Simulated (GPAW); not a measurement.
# Cu2O (Cuprite) (Pn-3m) in GPAW: further runs, part 2 of 2

GPAW 26.7.0. Earlier steps stand in the parts before.

**4. Equation of state, C09-vdW**

The input, run.py:

```python
from ase.eos import EquationOfState
from ase.io import Trajectory, read
from ase.units import GPa
from gpaw import GPAW, PW

atoms = read('Cu2O.cif')

traj = Trajectory('eos.traj', 'w')
volumes, energies = [], []
for x in [0.94, 0.96, 0.98, 1.0, 1.02, 1.04, 1.06]:
    a = atoms.copy()
    a.set_cell(atoms.cell * x**(1 / 3), scale_atoms=True)
    calc = GPAW(mode=PW(800),
                xc={'name': 'C09-vdW', 'backend': 'libvdwxc'},
                kpts={'size': (5, 5, 5), 'gamma': True},
                occupations={'name': 'fermi-dirac', 'width': 0.05},
                nbands=51,
                convergence={'density': 1e-05, 'energy': 1e-05},
                maxiter=150,
                txt=f'eos-{x:.2f}.txt')
    a.calc = calc
    energies.append(a.get_potential_energy(force_consistent=True))
    volumes.append(a.get_volume())
    calc.write(f'eos-{x:.2f}.gpw')
    traj.write(a)
    print(f'{x:.2f} {volumes[-1]:10.4f} A^3 {energies[-1]:14.6f} eV', flush=True)

v0, e0, B = EquationOfState(volumes, energies, eos='birchmurnaghan').fit()
print(f'V0 = {v0:.4f} A^3, E0 = {e0:.6f} eV, B0 = {B / GPa:.2f} GPa')
```

The input, Cu2O.cif:

```cif
data_Cu2O
_cell_length_a 4.26000000
_cell_length_b 4.26000000
_cell_length_c 4.26000000
_cell_angle_alpha 90.00000000
_cell_angle_beta 90.00000000
_cell_angle_gamma 90.00000000
_space_group_name_H-M_alt 'P1'
_space_group_name_Hall 'P 1'
_space_group_IT_number 1
loop_
_space_group_symop_operation_xyz
'x,y,z'
loop_
_atom_site_label
_atom_site_type_symbol
_atom_site_symmetry_multiplicity
_atom_site_Wyckoff_symbol
_atom_site_fract_x
_atom_site_fract_y
_atom_site_fract_z
_atom_site_occupancy
Cu1 Cu 1 a 0.7500000000 0.2500000000 0.7500000000 1
Cu2 Cu 1 a 0.7500000000 0.7500000000 0.2500000000 1
Cu3 Cu 1 a 0.2500000000 0.7500000000 0.7500000000 1
Cu4 Cu 1 a 0.2500000000 0.2500000000 0.2500000000 1
O1 O 1 a 0.5000000000 0.5000000000 0.5000000000 1
O2 O 1 a 0.0000000000 0.0000000000 0.0000000000 1
```

Potentials or basis: GPAW PAW data sets (gpaw-data 1.2.1), pw.

Command:

```bash
OMP_NUM_THREADS=1 python run.py
```

The log of the run:

```text
__  _  _
 | _ |_)|_||  |
 |__||  | ||/\| - 26.7.0

Input parameters:
  mode=PW(ecut=800.0),
  convergence={'density': 1e-05, 'energy': 1e-05},
  kpts=MonkhorstPack(size=(5, 5, 5), gamma=True),
  maxiter=150,
  nbands=51,
  occupations=Occupations(name='fermi-dirac', width=0.05),
  xc=XC(name='C09-vdW', backend='libvdwxc')

Diagonalizing LCAO Hamiltonian
Converting LCAO to pw mode
    .---------.
   /|         |
  / | Cu      |
 *  |         |
 |  |  O CuCu |
 |  .---------.
 | /Cu       /
 |/         /
 O---------*

Atoms  # Å, Bohr magnetons
|   | symbol |        x |        y |        z |    initial magnetic moments |
[... 180 lines left out ...]
|---------|-|-------------|-------|-------|
|iter:   1| |   67.233810 | +0.47 |       |
|iter:   2| |   69.384449 | -1.49 | -0.99 |
|iter:   3| |   72.751815 | -1.12 | -1.09 |
|iter:   4| |   72.816451 | -2.92 | -1.74 |
|iter:   5| |   72.849622 | -3.36 | -1.90 |
|iter:   6| |   72.851333 | -4.35 | -2.53 |
|iter:   7| |   72.851347 | -5.61 | -3.16 |
|iter:   8| |   72.851345c| -5.98 | -3.68 |
|iter:   9| |   72.851351c| -6.70 | -4.04 |
|iter:  10| |   72.851351c| -8.55c| -4.51 |
|iter:  11| |   72.851351c| -7.48c| -4.71 |
|iter:  12| |   72.851351c| -8.44c| -5.74c|

Converged in 12 steps
Energy contributions relative to reference atoms: (reference = -184167.511967)

Energy contributions:
  Kinetic:          10.168581
  Coulomb:         -16.642553
  Zero:              0.688682
  External:          0.000000
  Xc:               78.636651
  Entropy:          -0.000021
  Spinorbit:         0.000000
  ----------------------------
  Free energy:      72.851341
  Extrapolated:     72.851351

dipole moment: (-11.682130, -11.682130, -11.682130)  # |e|*Ang

Fermi level: 6.325
Eigenvalues  # (at kpt = [0.000, 0.000, 0.000])
| band index |      eig [eV] | occ [0-2] |
|------------|---------------|-----------|
|          0 |       -14.529 |     2.000 |
|        ... |               |           |
|         20 |         3.967 |     2.000 |
|         21 |         3.967 |     2.000 |
|         22 |         4.179 |     2.000 |
|         23 |         4.179 |     2.000 |
|         24 |         4.179 |     2.000 |
|         25 |         5.922 |     1.999 |
[... 8 lines left out ...]
|         34 |        15.434 |     0.000 |
|         35 |        15.434 |     0.000 |
|        ... |               |           |
|         50 |        29.984 |     0.000 |

Gap: 0.729 eV
Transition (v -> c):
  (s=0, k=0, n=27, [0.00, 0.00, 0.00]) -> (s=0, k=0, n=28, [0.00, 0.00, 0.00])
No difference between direct/indirect transitions
# Writing to eos-0.94.gpw (mode='')
```

eos-0.96.txt:

```text
SCF iterations
|iter     | |      energy | eigst |  dens |
|---------|-|-------------|-------|-------|
|iter:   1| |   67.188267 | +0.45 |       |
|iter:   2| |   69.343218 | -1.48 | -0.99 |
|iter:   3| |   72.661854 | -1.13 | -1.10 |
|iter:   4| |   72.719837 | -2.99 | -1.74 |
|iter:   5| |   72.752762 | -3.34 | -1.90 |
|iter:   6| |   72.754262 | -4.37 | -2.55 |
[... 33 lines left out ...]
|         23 |         3.969 |     2.000 |
|         24 |         3.969 |     2.000 |
|         25 |         5.658 |     1.999 |
[... 8 lines left out ...]
|         34 |        15.103 |     0.000 |
|         35 |        15.103 |     0.000 |
|        ... |               |           |
|         50 |        29.460 |     0.000 |

Gap: 0.674 eV
Transition (v -> c):
  (s=0, k=0, n=27, [0.00, 0.00, 0.00]) -> (s=0, k=0, n=28, [0.00, 0.00, 0.00])
No difference between direct/indirect transitions
# Writing to eos-0.96.gpw (mode='')
```

Results:

* Equilibrium volume: 13.13 Å³/atom
* Bulk modulus: 122 GPa
* Pressure derivative of the bulk modulus: 4.7

Energy against volume, from the lowest point:
| volume (Å³/atom) | energy (meV/atom) |
| --- | --- |
| 12.112 | 34.74 |
| 12.369 | 18.56 |
| 12.627 | 7.76 |
| 12.885 | 1.72 |
| 13.142 | 0.00 |
| 13.400 | 2.02 |
| 13.658 | 7.52 |

Caveat: with these Cu and Au data sets, volumes or pressures lay over 1.5 % or 2 GPa off other programs in two to four cells of ten; the PAW data sets were made with another functional, which shifts forces and pressure a little; the run has no spin polarisation.

**5. Band structure, RPBE**

The input, run.py:

```python
from ase import Atoms
from ase.dft.bandgap import bandgap
from ase.io import write
from ase.units import GPa
from gpaw import GPAW, PW

atoms = Atoms(['Cu', 'Cu', 'Cu', 'Cu', 'O', 'O'],
              cell=[[4.26, 0.0, 0.0],
                    [0.0, 4.26, 0.0],
                    [0.0, 0.0, 4.26]],
              scaled_positions=[[0.75, 0.25, 0.75],
                                [0.75, 0.75, 0.25],
                                [0.25, 0.75, 0.75],
                                [0.25, 0.25, 0.25],
                                [0.5, 0.5, 0.5],
                                [0.0, 0.0, 0.0]],
              pbc=True)

calc = GPAW(mode=PW(800),
            xc='RPBE',
            kpts={'size': (5, 5, 5), 'gamma': True},
            occupations={'name': 'fermi-dirac', 'width': 0.05},
            nbands=51,
            convergence={'density': 1e-05, 'energy': 1e-05},
            maxiter=150,
            txt='gpaw.txt')
atoms.calc = calc
energy = atoms.get_potential_energy()
forces = atoms.get_forces()
stress = atoms.get_stress()
calc.write('gs.gpw')
write('result.traj', atoms)
print(f'Energy: {energy:.6f} eV')
print('Forces (eV/A):')
print(forces.round(4))
print('Stress (GPa):', (stress / GPa).round(3))
print('Fermi level:', round(calc.get_fermi_level(), 4), 'eV')
print(f'Gap: {bandgap(calc)[0]:.4f} eV, direct: {bandgap(calc, direct=True)[0]:.4f} eV')

path = atoms.cell.bandpath('GXMGRX,MR', npoints=100, eps=1e-4)
bs_calc = calc.fixed_density(kpts=path, symmetry='off', nbands=72,
                             convergence={'bands': 'CBM+6.0', 'eigenstates': 1e-6}, txt='bands.txt')
bs = bs_calc.band_structure()
bs.write('bs.json')
print(f'Gap on the path: {bandgap(bs_calc)[0]:.4f} eV')
```

Potentials or basis: the program's PAW data sets (release 1.2.1) made for this functional, pw.

Command:

```bash
OMP_NUM_THREADS=1 python run.py
```

gpaw.txt:

```text
__  _  _
 | _ |_)|_||  |
 |__||  | ||/\| - 26.7.0

Input parameters:
  mode=PW(ecut=800.0),
  convergence={'density': 1e-05, 'energy': 1e-05},
  kpts=MonkhorstPack(size=(5, 5, 5), gamma=True),
  maxiter=150,
  nbands=51,
  occupations=Occupations(name='fermi-dirac', width=0.05),
  xc=XC(name='RPBE')

Diagonalizing LCAO Hamiltonian
Converting LCAO to pw mode
    .---------.
   /|         |
  / | Cu      |
 *  |         |
 |  |  O CuCu |
 |  .---------.
 | /Cu       /
 |/         /
 O---------*

Atoms  # Å, Bohr magnetons
|   | symbol |        x |        y |        z |    initial magnetic moments |
|---|--------|----------|----------|----------|-----------------------------|
| 0 |     Cu | 3.195000 | 1.065000 | 3.195000 | ( 0.0000,  0.0000,  0.0000) |
| 1 |     Cu | 3.195000 | 3.195000 | 1.065000 | ( 0.0000,  0.0000,  0.0000) |
| 2 |     Cu | 1.065000 | 3.195000 | 3.195000 | ( 0.0000,  0.0000,  0.0000) |
[... 193 lines left out ...]
  Xc:              -16.257355
  Entropy:          -0.000103
  Spinorbit:         0.000000
  ----------------------------
  Free energy:     -24.701667
  Extrapolated:    -24.701616

dipole moment: (-11.955296, -11.955296, -11.955296)  # |e|*Ang

Fermi level: 5.839
Eigenvalues  # (at kpt = [0.000, 0.000, 0.000])
| band index |      eig [eV] | occ [0-2] |
|------------|---------------|-----------|
|          0 |       -14.686 |     2.000 |
|        ... |               |           |
|         20 |         3.752 |     2.000 |
|         21 |         3.752 |     2.000 |
|         22 |         3.937 |     2.000 |
|         23 |         3.937 |     2.000 |
|         24 |         3.937 |     2.000 |
|         25 |         5.524 |     1.996 |
[... 8 lines left out ...]
|         34 |        14.876 |     0.000 |
|         35 |        14.876 |     0.000 |
|        ... |               |           |
|         50 |        28.859 |     0.000 |

Gap: 0.550 eV
Transition (v -> c):
  (s=0, k=0, n=27, [0.00, 0.00, 0.00]) -> (s=0, k=0, n=28, [0.00, 0.00, 0.00])
No difference between direct/indirect transitions

Forces  # eV/Ang
|        x |        y |        z |
|----------|----------|----------|
| -0.00000 |  0.00000 | -0.00000 |  # Cu   0
| -0.00000 | -0.00000 |  0.00000 |  # Cu   1
|  0.00000 | -0.00000 | -0.00000 |  # Cu   2
|  0.00000 |  0.00000 |  0.00000 |  # Cu   3
| -0.00000 | -0.00000 | -0.00000 |  # O    4
| -0.00000 |  0.00000 |  0.00000 |  # O    5

Stress tensor  # eV/Ang^3
|         x |         y |         z |
|-----------|-----------|-----------|
| -0.063531 |  0.000000 |  0.000000 |
|  0.000000 | -0.063531 | -0.000000 |
|  0.000000 | -0.000000 | -0.063531 |

# Writing to gs.gpw (mode='')
```

stdout:

```text
Energy: -24.701616 eV
Forces (eV/A):
[[-0.  0. -0.]
 [-0. -0.  0.]
 [ 0. -0. -0.]
 [ 0.  0.  0.]
 [-0. -0. -0.]
 [-0.  0.  0.]]
Stress (GPa): [-10.179 -10.179 -10.179  -0.      0.      0.   ]
Fermi level: 5.839 eV
Gap: 0.5496 eV, direct: 0.5496 eV
Gap on the path: 0.5496 eV
```

What came out:

| Property | Result |
| --- | --- |
| Free energy | -24.7017 eV |
| Pressure | 10.2 GPa |
| Band gap on the k mesh | 0.55 eV, direct |
| Band gap along the path | 0.55 eV, direct |

Levels at the corners of the path, in eV from the valence-band top:
```tsv
point	band 26	band 27	band 28	band 29	band 30	band 31
Γ	0.00	0.00	0.00	0.55	1.25	1.25
X	-1.21	-0.39	-0.39	2.28	2.28	4.25
M	-1.22	-0.66	-0.66	1.94	1.94	3.87
Γ	0.00	0.00	0.00	0.55	1.25	1.25
R	-0.57	-0.57	-0.57	2.47	2.47	2.47
X	-1.21	-0.39	-0.39	2.28	2.28	4.25
M	-1.22	-0.66	-0.66	1.94	1.94	3.87
R	-0.57	-0.57	-0.57	2.47	2.47	2.47
```

Caveat: with these Cu and Au data sets, volumes or pressures lay over 1.5 % or 2 GPa off other programs in two to four cells of ten.

**6. The runs side by side**

| task | level | potentials or basis | eigensolver | band path | band points | gap on the mesh (eV) |
| --- | --- | --- | --- | --- | --- | --- |
| equation of state | TPSS+D3 | GPAW PAW data sets (gpaw-data 1.2.1), pw | davidson | - | - | - |
| band structure | BEEF-vdW | GPAW PAW data sets (gpaw-data 1.2.1), pw | - | GXMGRX,MR | 80 | 0.63 |
| equation of state | C09-vdW | GPAW PAW data sets (gpaw-data 1.2.1), pw | - | - | - | - |
| band structure | RPBE | the program's PAW data sets (release 1.2.1) made for this functional, pw | - | GXMGRX,MR | 100 | 0.55 |

Alike in all rows: no spin polarisation; cell as given; k mesh 5 × 5 × 5; cutoff (eV) 800; smearing fermi-dirac 0.05 eV.

Caveats: with these Cu and Au data sets, volumes or pressures lay over 1.5 % or 2 GPa off other programs in two to four cells of ten (some runs); the PAW data sets were made with another functional, which shifts forces and pressure a little (some runs); the run has no spin polarisation (some runs).

Total energies depend on the potentials used, so only differences within one code and one set of settings carry meaning.

**7. Against experiment**

Step 3. Measured gap of Cu2O: 2.17 eV (direct; quoted in “Importance of surface oxygen vacancies for ultrafast hot carrier relaxation and transport in Cu2O”, 2021, arxiv:2103.03167). This calculation gives 0.63 eV (-1.54 eV). So large a miss can be the level of theory's own, or it may mean another phase, state or a wrong row. The value is that of BEEF-vdW, without temperature or zero-point motion.

Step 4. Against the measured bulk modulus of Cu2O, 112 GPa (quoted in “Phonons, Nature of Bonding and Their Relation to Anomalous Thermal Expansion Behavior of M2O (M=Au, Ag, Cu)”, 2013, arxiv:1311.4701), the calculated 122 GPa is off by +8.5 %. The fit is for a static lattice scaled at fixed shape and fixed fractional positions.

Step 5. A measured gap of Cu2O is 2.17 eV (direct; quoted in “Importance of surface oxygen vacancies for ultrafast hot carrier relaxation and transport in Cu2O”, 2021, arxiv:2103.03167); the calculated 0.55 eV misses it by -1.62 eV. So large a miss can be the level of theory's own, or it may mean another phase, state or a wrong row. The value is that of RPBE, without temperature or zero-point motion. Semilocal functionals fall short of measured gaps as a rule.
